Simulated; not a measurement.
## NbB$_{2}$ (P6/mmm) under several functionals

**Measured values to compare with.**

“Evidence of unconventional superconductivity in the Ni-doped NbB2 system”, 2018, arxiv:1810.09976 reports, for a powder of NbB2: lattice constant a 3.1125 ± 0.0005 Å; lattice constant c 3.2653 ± 0.0004 Å.

Plane-wave DFT with scalar-relativistic PAW potentials. The same structure was relaxed (cell and atoms, symmetry kept) in separate runs at each level. No spin polarisation.

How do the levels LDA, PBE, PBE+D3(BJ), PBEsol compare?

| level | cutoff (eV) | k mesh | V (Å³/atom) | a (Å) | c (Å) |
| --- | --- | --- | --- | --- | --- |
| LDA | 420 | 15×15×14 | 8.939 | 3.072 | 3.281 |
| PBE+D3(BJ) | 420 | 18×18×14 | 9.032 | 3.083 | 3.292 |
| PBEsol | 420 | 18×18×14 | 9.100 | 3.096 | 3.289 |
| PBE | 420 | 18×18×14 | 9.283 | 3.109 | 3.327 |

The usual order of volumes, LDA < PBEsol < PBE, holds here (8.939, 9.100, 9.283 Å³/atom). As a rule LDA overbinds; PBEsol, built on the gradient expansion of slowly varying densities, lies between LDA and PBE; PBE's stronger gradient term for exchange weakens bonds. Adding D3 to PBE changes the volume by -2.7 %; the term is attractive, so it pulls cells in. In metals the pairwise form ignores screening by the conduction electrons and often pulls in too far.

For PBE: Against the measured lattice constant a of NbB2, 3.1125 Å (powder; “Evidence of unconventional superconductivity in the Ni-doped NbB2 system”, 2018, arxiv:1810.09976), the calculated 3.109 Å is off by -0.1 %. 3 values of this kind are on record (3.1024 to 3.1125 Å); this one was drawn at random among those near their median, those with a stated uncertainty first. Against the measured lattice constant c of NbB2, 3.2653 Å (powder; “Evidence of unconventional superconductivity in the Ni-doped NbB2 system”, 2018, arxiv:1810.09976), the calculated 3.327 Å is off by +1.9 %. 2 values of this kind are on record (3.2653 to 3.267 Å); this one was drawn at random, those with a stated uncertainty first. 1 more, off the median of the measured values, is set aside. The calculations are for 0 K without zero-point motion, and in metals axial ratios are sensitive to mesh and smearing.

Wall-clock times with 3 atoms in the input: LDA cell relaxation, 23 s; PBE+D3(BJ) cell relaxation, 83 s; PBEsol cell relaxation, 99 s; PBE cell relaxation, 2 min. They ran on one thread of Arm Neoverse V2 or Intel Xeon at 2.5 GHz (Skylake/Cascade Lake). Launch command of the longest: `dft run input.yaml --threads 1 --pin off --max-ram 2560MiB --backend cpu --events-out ev --progress --plain --runs-dir out`. This isn't a like-for-like benchmark. The hosts were shared with other jobs. The program was a development build.
